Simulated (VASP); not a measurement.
**TiS: single point with PBE**

Crystal: TiS.

```
Ti S
1.0
     3.30000    0.00000    0.00000
    -1.65000    2.85788    0.00000
     0.00000    0.00000    6.44000
Ti S
2 2
Direct
  0.00000 0.00000 0.00000
  0.00000 0.00000 0.50000
  0.33333 0.66667 0.25000
  0.66667 0.33333 0.75000
```

| Quantity | Value |
| --- | --- |
| Program | VASP 6.6.1 |
| Task | single point |
| Functional | PBE |
| Potentials or basis | VASP PAW PBE potentials, release 64 (Ti_sv, S) |
| Cutoff | 520 eV |
| k mesh | 7 × 7 × 3 |
| Occupations | fermi-dirac, width 0.02 eV |
| Spin | collinear spin, typed start |
| Starting moments | [0.525, 0.525, 0.0, 0.0] μB |
| Fixed moment | 1.05 μB |

| Quantity | Value |
| --- | --- |
| Pressure | -1.3 GPa |
| Net moment | 1.05 μB per cell |
| Site moments | Ti +0.41; S -0.02 μB |
| Valence electrons inside the program's atomic spheres | Ti 10.27; S 3.76 |

Stress tensor (GPa, compression positive):
```
-0.54  0.00  0.00
 0.00 -0.54  0.00
 0.00  0.00 -2.89
```

Run time: 68 s on 1 thread of AMD EPYC 7R13 Processor (Zen 3), on a shared host, peak memory 0.2 GiB.

Caveat: the total moment is fixed, so each spin has its own Fermi level.
